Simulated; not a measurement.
FeBiO3: zone-centre modes

These are results of an electronic-structure code, DFT PBE+U, scalar-relativistic, plane waves, PAW, not measurements. The runs took a 420 eV cutoff, a Γ-centred 12×12×12 mesh and Gaussian smearing (0.15 eV). Spin–orbit coupling is left out, which matters for the heavy elements here. U_eff on d shells: Fe 5.3 eV. Collinear spins, started from moments 4.4, 0.0, 0.2, 0.2, 0.2 μB in atom order; the magnetic state may not be the lowest.

Reference structure (relaxed at this level; it needn't be the usual structure):

```
CELL_PARAMETERS angstrom
2.79916 1.61610 2.28558
-2.79916 1.61610 2.28558
0.00000 -3.23219 2.28558
ATOMIC_POSITIONS crystal
Fe 0.50000 0.50000 0.50000
Bi 0.00000 0.00000 0.00000
O 0.00000 0.50000 0.50000
O 0.50000 0.00000 0.50000
O 0.50000 0.50000 0.00000
```

Harmonic modes by finite displacements of 0.02 Å, without the LO–TO term.

Q: At this geometry, is the structure stable against these modes?

A: No: 6 modes are unstable, the strongest at 214i cm⁻¹.

Q: List the wavenumbers in cm⁻¹.

A: 214i, 214i, 214i, 106i, 105i, 105i, 0, 0, 0, 205, 205, 205, 594, 594, 594.

Cost: 1 run of about 22 core-minutes, on Intel Xeon Processor @ 2.70GHz (shared hosts).